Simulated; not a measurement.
Space group P6/mmm (No. 191). a = 3.006 Å, b = 3.006 Å, c = 3.351 Å, α = 90.00°, β = 90.00°, γ = 120.00°
```json
{"atom": "B", "site": "2d", "symmetry": "-6m2", "x": "0.3333", "y": "0.6667", "z": "0.5000"}
{"atom": "W", "site": "1a", "symmetry": "6/mmm", "x": "0.0000", "y": "0.0000", "z": "0.0000"}
```

Equation of state of this B₂W structure (not necessarily the ground state), with shape and atoms relaxed at each volume where symmetry leaves them free. It has no gap at any of these volumes. Theory: DFT r2SCAN, scalar-relativistic, plane waves, PAW.

Settings: cutoff 500 eV, Γ-centred mesh 18×18×12 on the computed 3-atom cell, Gaussian smearing of 0.10 eV; no spin polarisation.

```json
{"V (Å³/atom)": "7.695", "E − E(largest V) (meV/atom)": "86.19", "P (GPa)": "55.37"}
{"V (Å³/atom)": "7.957", "E − E(largest V) (meV/atom)": "10.11", "P (GPa)": "38.14"}
{"V (Å³/atom)": "8.219", "E − E(largest V) (meV/atom)": "-39.92", "P (GPa)": "23.41"}
{"V (Å³/atom)": "8.482", "E − E(largest V) (meV/atom)": "-67.62", "P (GPa)": "10.79"}
{"V (Å³/atom)": "8.744", "E − E(largest V) (meV/atom)": "-76.13", "P (GPa)": "0.01"}
{"V (Å³/atom)": "9.006", "E − E(largest V) (meV/atom)": "-68.33", "P (GPa)": "-9.15"}
{"V (Å³/atom)": "9.269", "E − E(largest V) (meV/atom)": "-46.81", "P (GPa)": "-16.93"}
{"V (Å³/atom)": "9.618", "E − E(largest V) (meV/atom)": "0.00", "P (GPa)": "-25.64"}
```

Task: Fit a third-order Birch–Murnaghan equation to E(V).

Result: V0 = 8.74 Å³/atom, B0 = 330 GPa, B0' = 4.3.

Spin-orbit coupling is left out, which matters for the bands of heavy elements.

Wall times with 3 atoms in the input, where recorded: r2SCAN fixed-volume relaxation (7 runs), 85 s to 1.9 min each; r2SCAN cell relaxation, 2.5 min. They ran on one thread of Intel Xeon at 2.5 GHz (Skylake/Cascade Lake). Launch command: `dft run input.yaml --threads 1 --pin off --max-ram 2560MiB --backend cpu --events-out ev --progress --plain --runs-dir out`. This isn't a like-for-like benchmark. The hosts were shared, so the times are rough. The program was a development build.
